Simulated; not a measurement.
# BaTiO3 (P1): band structure with PBEsol+U

Aim: the band structure of BaTiO3 with PBEsol+U.

Everything below comes from runs of the program. Logs are shortened: lines on timing, memory, paths and dates and some standing lists are left out, and cuts for length are marked.

## 1. The structure

The typed cell holds 10 atoms: a = 5.655 Å, b = 5.655 Å, c = 5.670 Å, α = 60.09°, β = 60.09°, γ = 60.00°.

## 2. Band structure, PBEsol+U

Contents of input.yaml:

```yaml
crystal:
  lattice:
    - [2.82766816, -4.89766492, 0.0]
    - [5.65533632, 0.0, 0.0]
    - [2.82766816, -1.63255497, 4.63546322]
  atoms:
    - { symbol: Ba, position: [0.91779247, 0.96775091, 0.97383736] }
    - { symbol: Ba, position: [0.57742951, 0.65455723, 0.34893146] }
    - { symbol: Ti, position: [0.85544443, 0.70465259, 0.78240916] }
    - { symbol: Ti, position: [0.2254501, 0.19420324, 0.34593407] }
    - { symbol: O, position: [0.10783783, 0.46592468, 0.94251724] }
    - { symbol: O, position: [0.52682404, 0.06235204, 0.36075773] }
    - { symbol: O, position: [0.62664548, 0.39895374, 0.01956568] }
    - { symbol: O, position: [0.86136909, 0.0487807, 0.56098022] }
    - { symbol: O, position: [0.50457995, 0.98889507, 0.05291614] }
    - { symbol: O, position: [0.8179271, 0.5352298, 0.54825093] }
hamiltonian:
  xc: pbesol
  pseudopotentials: { kind: paw }
  hubbard: { sites: [{ species: Ti, l: d, u_eff: 5.0 }] }
kpoints:
  mp_grid: { grid: [6, 6, 6] }
  band_path:
    path:
      - [[0.0, 0.0, 0.0], [0.0, -0.5, 0.0], [0.4987152748, -0.2506423626, 0.2493576374]]
      - [[0.2506423626, -0.2506423626, 0.5], [0.0, 0.0, 0.5], [0.0, 0.0, 0.0], [0.3746788187, -0.3746788187, 0.0]]
      - [[0.3746788187, -0.2506423626, 0.3746788187], [0.5, 0.0, 0.5], [0.3759635439, 0.0, 0.6253211813], [0.0, 0.0, 0.5]]
      - [[0.0, -0.5, 0.0], [0.0, -0.3759635439, 0.3746788187]]
    npoints: 10
scf:
  occupations: { method: fermi_dirac, width: 0.05 }
  n_extra_bands: 25
output:
  forces: true
  stress: true
  eigenvalues: true
  fatbands: false
```

Potentials or basis: built-in PAW.

Launch:

```console
dft run input.yaml --threads 4 --pin off --max-ram 11264MiB --backend cpu --events-out ev --progress --plain --runs-dir out
```

Standard output:

```text
Warning: RAYON_NUM_THREADS=4 ignored (pool sized by the plan → 4); use --threads N
Ba: projections on atomic orbitals take those of the free atom [Kr 4d10] 5s2 5p6 6s2, of charge +0.00 (hamiltonian.pseudopotentials.projection_atoms); the dataset's partial waves leave at most 9.7e-6 of an orbital's norm unspanned inside its sphere
Ti: projections on atomic orbitals take those of the free atom [Ne] 3s2 3p6 3d2 4s2, of charge +0.00 (hamiltonian.pseudopotentials.projection_atoms); the dataset's partial waves leave at most 4.1e-7 of an orbital's norm unspanned inside its sphere
O: projections on atomic orbitals take those of the free atom [He] 2s2 2p4, of charge +0.00 (hamiltonian.pseudopotentials.projection_atoms); the dataset's partial waves leave at most 1.9e-8 of an orbital's norm unspanned inside its sphere
scf.n_extra_bands = 25 over 40 filled bands (N_el = 80.0): the run solves 65 bands
Engine: dft, aarch64-unknown-linux-gnu
Pseudopotentials: kind: paw
Pseudopotential: Ba, paw, valence charge 10, recommended cutoff 420 eV (normal), Ba.paw
Pseudopotential: Ti, paw, valence charge 12, recommended cutoff 420 eV (normal), Ti.paw
Pseudopotential: O, paw, valence charge 6, recommended cutoff 420 eV (normal), O.paw
Functional definition: PBEsol
  exchange = pbesol_x
  correlation = pbesol_c
Crystal: 10 atoms, lattice volume = 128.393 Å³
Basis set: ecut = 420 eV, 2499 PW (Γ), exchange–correlation on 80×80×80 points (8 copies of the dense FFT grid, shifted against one another)
Bands: 65, of which v1, the nominal top of the filled ones, is band 40 counted from 1 (39 counted from 0)
Symmetry: 1 space group operations
Space group: P1 (ITA 1), of the structure as read, at distance tolerance 5.0e-5 Å
k-points: 112 of 216 (time reversal used)
Non-local potential: Ba, projectors of the file, l = 0: 3, l = 1: 2, l = 2: 2, l = 3: 2
Non-local potential: Ti, projectors of the file, l = 0: 3, l = 1: 2, l = 2: 3, l = 3: 1
Non-local potential: O, projectors of the file, l = 0: 2, l = 1: 2, l = 2: 1
PAW form: soft (Blöchl's): semilocal exchange-correlation on the pseudo side does not see the compensation charge
PAW frozen core: Ba, regenerated for the run's functional, and the local potential with it (the file was generated under x = pbe(κ = 0.804, μ = 0.2195149727645171), c = pbe(β = 0.06672455060314922))
PAW frozen core: Ti, regenerated for the run's functional, and the local potential with it (the file was generated under x = pbe(κ = 0.804, μ = 0.2195149727645171), c = pbe(β = 0.06672455060314922))
PAW frozen core: O, regenerated for the run's functional, and the local potential with it (the file was generated under x = pbe(κ = 0.804, μ = 0.2195149727645171), c = pbe(β = 0.06672455060314922))
PAW one-centre angular grid: Ba, 194 points (default); XC on 64 Gauss nodes
PAW one-centre angular grid: Ti, 590 points (default); XC on 64 Gauss nodes
PAW one-centre angular grid: O, 110 points (default); XC on 64 Gauss nodes
Initial density: superposition of atomic densities (chi_scale 0.1, normalization cell, long waves of neutral atoms under a Hubbard term (reshape's long-wave potential 0.01 eV rms, cloud 2.81 Å wide))
Initial wavefunctions: pseudopotential atomic-orbital guess
Functional: x = pbesol(κ = 0.804, μ = 0.12345679012345678), c = pbesol(β = 0.046)
SCF iter   1: F=—  HF=-20028.972523 eV  |F-HF|=—  |Δ(HF+E_count)|=         —  Δρ=1.05e-1  dr2=2.99e1  ethr=3.10e-3  ⟨swp⟩=7.4  Hψ=41334  notcnv=0  defer=1284
preconditioner: auto → Kerker (q_TF=auto, 2.521 Å⁻¹)  [metal: Δε(μ)=0.012 eV  Ē_g=13.783 eV  σ=0.050 eV  W_gap=0.06  n_scr=26 (ndim 8)  ℏωp=25.4 eV  f_vac=0.000  D(μ)=1.71/eV (n_scr^D=8)]
SCF iter   2: F=—  HF=-20024.548110 eV  |F-HF|=—  |Δ(HF+E_count)|=    4.42e0  Δρ=6.33e-2  dr2=9.94e0  ethr=3.10e-3  ⟨swp⟩=3.0  Hψ=13691  notcnv=0  defer=1643
preconditioner: auto → Resta (q_TF=auto, 2.521 Å⁻¹)  ε∞=4.3  [insulator: Δε(μ)=1.248 eV  Ē_g=14.074 eV  σ=0.050 eV  W_gap=1.00  n_scr=26 (ndim 8)  ℏωp=25.4 eV  f_vac=0.000  D(μ)=0.00/eV (n_scr^D=0)  ε∞_Penn≈4.3]
SCF iter   3: F=—  HF=-20022.698315 eV  |F-HF|=—  |Δ(HF+E_count)|=    1.85e0  Δρ=8.12e-2  dr2=1.17e1  ethr=3.10e-3  ⟨swp⟩=3.0  Hψ=13387  notcnv=0  defer=1702
SCF iter   4: F=—  HF=-20021.952515 eV  |F-HF|=—  |Δ(HF+E_count)|=   7.46e-1  Δρ=3.32e-2  dr2=2.10e0  ethr=3.10e-3  ⟨swp⟩=3.4  Hψ=14194  notcnv=0  defer=1566
SCF iter   5: F=—  HF=-20021.631759 eV  |F-HF|=—  |Δ(HF+E_count)|=   3.21e-1  Δρ=1.23e-2  dr2=2.55e-1  ethr=2.63e-3  ⟨swp⟩=2.0  Hψ=9574  notcnv=0  defer=1627
SCF iter   6: F=—  HF=-20021.602895 eV  |F-HF|=—  |Δ(HF+E_count)|=   2.89e-2  Δρ=5.06e-3  dr2=3.51e-2  ethr=3.19e-4  ⟨swp⟩=3.0  Hψ=9374  notcnv=0  defer=1627
SCF iter   7: F=—  HF=-20021.606377 eV  |F-HF|=—  |Δ(HF+E_count)|=   3.48e-3  Δρ=1.87e-3  dr2=4.97e-3  ethr=4.39e-5  ⟨swp⟩=2.0  Hψ=9725  notcnv=0  defer=1627
SCF iter   8: F=—  HF=-20021.607592 eV  |F-HF|=—  |Δ(HF+E_count)|=   1.21e-3  Δρ=1.09e-3  dr2=1.49e-3  ethr=6.21e-6  ⟨swp⟩=2.0  Hψ=10144  notcnv=0  defer=1627
SCF iter   9: F=—  HF=-20021.607890 eV  |F-HF|=—  |Δ(HF+E_count)|=   2.98e-4  Δρ=6.30e-4  dr2=5.79e-4  ethr=1.87e-6  ⟨swp⟩=2.0  Hψ=8405  notcnv=0  defer=1627
SCF iter  10: F=—  HF=-20021.607917 eV  |F-HF|=—  |Δ(HF+E_count)|=   2.77e-5  Δρ=2.07e-4  dr2=7.19e-5  ethr=7.24e-7  ⟨swp⟩=2.1  Hψ=7964  notcnv=0  defer=1627
SCF iter  11: F=—  HF=-20021.607948 eV  |F-HF|=—  |Δ(HF+E_count)|=   3.04e-5  Δρ=8.27e-5  dr2=9.82e-6  ethr=8.98e-8  ⟨swp⟩=2.0  Hψ=9503  notcnv=0  defer=1626
SCF iter  12: F=—  HF=-20021.607954 eV  |F-HF|=—  |Δ(HF+E_count)|=   6.87e-6  Δρ=5.83e-5  dr2=3.96e-6  ethr=1.23e-8  ⟨swp⟩=2.0  Hψ=9739  notcnv=0  defer=1626
SCF iter  13: F=—  HF=-20021.607955 eV  |F-HF|=—  |Δ(HF+E_count)|=   7.41e-7  Δρ=3.08e-5  dr2=1.40e-6  ethr=4.96e-9  ⟨swp⟩=2.0  Hψ=8879  notcnv=0  defer=1626
SCF iter  14: F=-20021.607955 eV  HF=-20021.607955 eV  |F-HF|=1.36e-8  |Δ(HF+E_count)|=   1.85e-7  Δρ=7.99e-6  dr2=8.56e-8  ethr=1.25e-10  ⟨swp⟩=16.0  Hψ=52869  notcnv=0
SCF 1 converged in 14 iterations: F = -20021.607955 eV  dr2 = 8.56e-8
NSCF: frozen V_eff on 94 k-points
SCF converged after 14 iterations
Free energy (F): -20021.607955 eV
Harris-Foulkes:  -20021.607955 eV  (|F-HF|=1.36e-8)
Internal energy: -20021.607914 eV  (E = F + TS)
E sigma→0 (E₀):  -20021.607934 eV
Entropy (-TS):   -0.000042 eV (-0.004 meV/atom)
Fermi energy:    12.424384 eV
--- Per-component energies (eV) ---
  E_band       = -315.311685
  E_kinetic    = 2003.392837
  E_local      = -5199.358874  (includes V_loc(G=0)·N_el)
  E_nonlocal   = 433.751470
  E_hartree    = 2089.414035
  E_xc         = -985.052535
  E_vxc        = -1102.930870  (∫ρ·V_xc dr)
  E_hubbard    = 8.896123  (on-site DFT+U / exact-exchange correction)
  E_vhub       = 5.579834  (the Hubbard potential's part of the band-sum identity)
  E_paw        = -13246.643822  (= ΣΔE_a)
  E_vpaw       = -634.589942  (= ΣTr[D̂ρ^β])
  E_aug_tail   = 0.015087  (compensation charges beyond the density's cutoff)
  E_ewald      = -5126.815596
  E_core_change = 0.793362  (= ΣΔE_core)
  E_smearing   = -0.000042  (= −TS)
  E_closure    = 0.000000  (closes the sum)
  Σ components = -20021.607955   (vs F -20021.607955, Δ=0.00e0)
--- Forces (eV/Å), atoms counted from 1 ---
  atom   1  Ba     9.69864392    -9.10894677    -0.66946801
  atom   2  Ba   -17.14545605     3.24441284     9.61723417
  atom   3  Ti    -9.85835673     5.11581216    -1.41075810
  atom   4  Ti     2.20997373    10.93147837    -5.05684380
  atom   5  O     -0.28123824    -2.83362446     1.11899220
  atom   6  O      4.55332167    -7.19362010     7.78018692
  atom   7  O      4.16330090     2.08509004    -0.09725767
  atom   8  O      1.47130487    -1.25361748    -4.56877311
  atom   9  O      1.11037636    10.07477709    -8.89690941
  atom  10  O      4.07810196   -11.06207860     2.18373333
  max |Σ_I F_I| component: 3.17e-4 eV/Å
--- Stress (GPa, compression-positive) ---
       57.222436      -2.457254      -6.842884
       -2.457257      64.209007     -21.148133
       -6.842882     -21.148133      61.091264
  P = ⅓ Tr σ = 60.8409 GPa (608.409 kbar)
--- Band table (eV; the first three rows and the last of 112) ---
  k-point 0: bands = ["-47.0735", "-46.4530", "-24.1771", "-23.5048", "-23.3453", "-23.1640", "-23.0651", "-22.8740", "-16.2555", "-14.0365", "-9.2534", "-7.6592", "-6.8478", "-6.2648", "-6.1299", "-5.0276", "-1.9291", "-0.4263", "-0.1435", "0.2870", "1.5902", "2.0962", "4.2943", "5.8593", "6.0734", "6.5564", "7.0199", "7.2036", "7.3664", "7.7306", "7.7884", "8.0521", "8.2348", "8.5352", "8.9587", "9.3979", "9.8598", "10.7189", "11.4767", "11.9613", "12.9882", "13.1724", "13.4943", "13.9138", "14.3039", "14.4130", "14.9451", "15.2877", "15.5971", "16.1620", "16.4262", "16.8323", "17.2321", "17.6356", "18.4796", "18.8257", "19.4799", "19.7694", "20.1230", "20.5215", "20.8390", "21.1139", "21.2853", "21.5658", "21.6787"]
  k-point 1: bands = ["-47.0734", "-46.4529", "-24.1774", "-23.5050", "-23.3448", "-23.1651", "-23.0655", "-22.8742", "-16.2276", "-14.0692", "-9.2549", "-7.7197", "-6.7695", "-6.2950", "-6.1799", "-4.9491", "-1.8681", "-0.4560", "-0.1519", "0.3951", "1.6367", "2.0325", "4.3608", "5.7298", "5.9689", "6.4634", "6.8386", "7.2217", "7.3182", "7.5754", "7.9036", "8.1326", "8.3210", "8.5763", "8.9428", "9.3454", "10.0115", "10.6541", "11.3960", "11.8725", "12.9887", "13.2353", "13.5343", "13.9693", "14.3263", "14.4256", "14.8310", "15.2560", "15.4943", "16.2897", "16.6176", "16.8850", "17.3311", "17.7522", "18.5958", "18.9626", "19.2285", "19.8459", "20.2291", "20.4682", "20.9293", "21.1678", "21.2489", "21.5508", "21.7108"]
  k-point 2: bands = ["-47.0734", "-46.4528", "-24.1779", "-23.5054", "-23.3439", "-23.1672", "-23.0664", "-22.8746", "-16.1684", "-14.1384", "-9.2580", "-7.8194", "-6.6310", "-6.3606", "-6.2594", "-4.8074", "-1.7455", "-0.4878", "-0.1637", "0.5983", "1.6733", "1.9478", "4.4769", "5.4839", "5.7919", "6.4122", "6.5863", "7.0621", "7.2855", "7.4146", "7.8832", "8.2737", "8.3880", "8.6382", "8.9150", "9.3854", "10.2164", "10.5215", "11.2932", "11.7411", "13.0777", "13.3552", "13.5440", "14.0088", "14.3810", "14.5050", "14.7324", "15.1504", "15.3659", "16.4490", "16.8669", "17.1216", "17.5995", "17.7306", "18.5251", "19.2419", "19.4342", "19.7069", "20.2777", "20.6643", "20.9982", "21.1213", "21.3325", "21.5576", "21.7259"]
  k-point 111: bands = ["-47.0734", "-46.4528", "-24.1770", "-23.5043", "-23.3447", "-23.1655", "-23.0713", "-22.8741", "-16.1866", "-14.0672", "-9.3056", "-7.9219", "-6.8284", "-6.3601", "-6.0784", "-4.6949", "-1.8553", "-0.2615", "-0.0454", "0.3478", "1.5764", "2.3268", "4.6032", "5.2420", "5.9693", "6.3077", "6.7077", "7.0667", "7.3067", "7.5992", "7.8426", "7.9414", "8.3294", "8.5154", "8.6791", "9.4382", "9.5708", "10.7709", "11.4651", "11.9173", "12.9490", "13.1433", "13.5601", "13.8976", "14.3260", "14.6511", "14.8977", "15.2368", "15.6079", "16.0652", "16.6408", "17.4668", "18.0092", "18.2894", "18.7270", "18.8354", "18.9907", "19.8033", "20.4714", "20.6480", "20.7378", "21.2455", "21.3647", "21.6373", "21.8213"]
Occupation matrices written to <dir>
```

Wall time 53 s (4 threads of Arm Neoverse V2, shared host); peak memory 1.2 GiB.

What came out:

```yaml
Free_energy: -20021.6080 eV
Pressure: 60.8 GPa
Largest_force: 19.924 eV/Å
Band_gap_on_the_k_mesh: 0.85 eV, indirect (least direct gap 0.91 eV)
Band_gap_along_the_path: 0.88 eV, indirect (least direct gap 0.93 eV)
```

Forces on the atoms (eV/Å):
```
Ba    9.699  -9.109  -0.669
Ba  -17.145   3.244   9.617
Ti   -9.858   5.116  -1.411
Ti    2.210  10.931  -5.057
O    -0.281  -2.834   1.119
O     4.553  -7.194   7.780
O     4.163   2.085  -0.097
O     1.471  -1.254  -4.569
O     1.110  10.075  -8.897
O     4.078 -11.062   2.184
```

Levels at the corners of the path, in eV from the valence-band top:
| point | band 38 | band 39 | band 40 | band 41 | band 42 | band 43 |
| --- | --- | --- | --- | --- | --- | --- |
| Γ | -1.32 | -0.57 | -0.08 | 0.95 | 1.13 | 1.45 |
| L | -1.40 | -0.25 | 0.00 | 0.93 | 1.20 | 1.58 |
| B1 | -1.70 | -0.58 | -0.21 | 0.97 | 1.27 | 1.70 |
| B | -1.70 | -0.64 | -0.26 | 1.13 | 1.20 | 1.64 |
| Z | -1.58 | -0.79 | -0.33 | 1.10 | 1.39 | 1.47 |
| Γ | -1.32 | -0.57 | -0.08 | 0.95 | 1.13 | 1.45 |
| X | -1.53 | -0.59 | -0.14 | 0.93 | 1.22 | 1.61 |
| Q | -1.73 | -0.55 | -0.17 | 0.92 | 1.32 | 1.59 |
| F | -1.73 | -0.92 | -0.32 | 0.98 | 1.35 | 1.54 |
| P1 | -1.70 | -0.87 | -0.35 | 1.08 | 1.24 | 1.65 |
| Z | -1.58 | -0.79 | -0.33 | 1.10 | 1.39 | 1.47 |
| L | -1.40 | -0.25 | 0.00 | 0.93 | 1.20 | 1.58 |
| P | -1.44 | -0.51 | -0.28 | 1.20 | 1.24 | 1.64 |

Eigenvalues of the final occupation matrices:
```tsv
site	spin	trace	eigenvalues
site 1	1	1.25	0.16 0.21 0.25 0.30 0.33
site 2	1	1.19	0.10 0.19 0.22 0.30 0.38
```

Caveat: the pressure on the cell as given is tens of GPa; the pressure holds a Pulay correction of +0.6 GPa for the finite cutoff; spin-orbit coupling is left out, which moves the levels of the heavy elements; the PAW data sets come from PBE, with cores solved anew for the run's functional, which leaves a small shift of forces and pressure; forces of over 1 eV/Å show positions far from the minimum, so gaps and moduli don't describe the material at rest.
